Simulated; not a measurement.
Relaxed bulk SrCl$_{2}$:

```cif
data_structure
_symmetry_space_group_name_H-M 'Fm-3m'
_symmetry_Int_Tables_number 225
_cell_length_a 6.9952
_cell_length_b 6.9952
_cell_length_c 6.9952
_cell_angle_alpha 90.000
_cell_angle_beta 90.000
_cell_angle_gamma 90.000
_cell_volume 342.29
loop_
_atom_site_label
_atom_site_type_symbol
_atom_site_symmetry_multiplicity
_atom_site_Wyckoff_symbol
_atom_site_fract_x
_atom_site_fract_y
_atom_site_fract_z
_atom_site_occupancy
Sr1 Sr 4 a 0.00000 0.00000 0.00000 1
Cl1 Cl 8 c 0.25000 0.75000 0.75000 1
```

Miller indices refer to the conventional cell of Fm-3m (No. 225), a = 6.995 Å, b = 6.995 Å, c = 6.995 Å, α = 90.00°, β = 90.00°, γ = 90.00°. The bulk's gap is 5.94 eV.

The calculation used an electronic-structure code, DFT r2SCAN, scalar-relativistic, plane waves, PAW. Cutoff 500 eV, Gaussian smearing of 0.05 eV, no spin polarisation. A dipole correction acts along the normal.

The slab isn't stoichiometric, so its surface energy depends on the chemical potentials; it is given with the excess atoms taken from the element's standard state, a limit at which the compound may itself be unstable, so the figure can be too low. This cut of an insulator is polar or leaves open shells, so the slab is metallic here; real surfaces compensate by reconstruction or adsorbates.

A relaxed slab with low-index faces, about a nanometre thick, has these properties:

```json
{
  "Surface energy with the excess atoms taken from the elements": "0.73 J/m²",
  "Gap of the slab on the mesh": "none (metal or semimetal)",
  "Work function": "3.43 eV"
}
```

(1) Which low-index plane was cut, and which atoms end it?

Spin polarisation was left out, and a magnetic state may lie lower. In some of the runs charge leaks into the vacuum, so their work functions can be off.

Results:

(1) The (111) plane, with Sr in the top plane and Sr in the bottom one as cut, before relaxation. The planes from bottom to top: Sr, Cl, Cl, Sr, Cl, Cl, Sr.

Run times: 5 of the runs behind this needed 7.4 to 92 s of wall time each (median 39 s), on one thread of Arm Neoverse V2 (where recorded). Among them: r2SCAN cell relaxation (3 atoms), 11 s; r2SCAN single point (7 atoms), 44 s; r2SCAN relaxation (7 atoms), 92 s. Each time covers all that its run computed. Some hosts were shared with other jobs. The program was a development build.
